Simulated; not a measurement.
**TePb under changes of volume**

One of the cells (33.730 Å³/atom); the others are scaled copies at fixed shape and fractional positions:

```
Pb Te
1.0
     0.00000    3.23100    3.23100
     3.23100    0.00000    3.23100
     3.23100    3.23100    0.00000
Pb Te
1 1
Direct
  0.00000 0.00000 0.00000
  0.50000 0.50000 0.50000
```

- Program: an electronic-structure code
- Functional: r2SCAN
- Potentials or basis: all-electron LAPW, scalar-relativistic
- Cutoff: 179 eV (chosen from the basis error)
- Basis error allowed: 0.001 eV/atom
- k mesh: 7 × 7 × 7
- Occupations: fermi-dirac, width 0.05 eV
- Spin: no spin polarisation

| volume (Å³/atom) | energy over the lowest point (meV/atom) | pressure (GPa) |
| --- | --- | --- |
| 31.706 | 45.17 | 5.0 |
| 32.380 | 26.91 | 3.7 |
| 33.055 | 13.77 | 2.6 |
| 33.730 | 5.20 | 1.5 |
| 34.404 | 0.75 | 0.6 |
| 35.079 | 0.00 | -0.2 |
| 35.753 | ? | ? |

Problem. What does the run at 35.753 Å³/atom give?

Solution. Energy over the lowest point 2.58 meV/atom; pressure -1.0 GPa.

Worked out: A Birch-Murnaghan fit of order 3 (a polynomial in V^(-2/3)) to the other rows has its minimum at 34.89 Å³/atom with B0 = V·E''(V) = 42 GPa and B' = 4.6. It gives 2.55 meV/atom at 35.753 Å³/atom, against the run's 2.58, and -dE/dV = -1.0 GPa, against -1.0.

Energies are extrapolated to zero smearing.

Timing: 7 timed runs behind this (r2SCAN single point; inputs of 2 atoms) needed 10 to 12 s of wall time each (median 11 s), on one thread of Arm Neoverse V1. Launch command: `dft run input.yaml --threads 1 --pin off --max-ram 3072MiB --backend cpu --events-out ev --progress --plain --runs-dir out`. The hosts were shared, so the times are rough. The program was a development build.
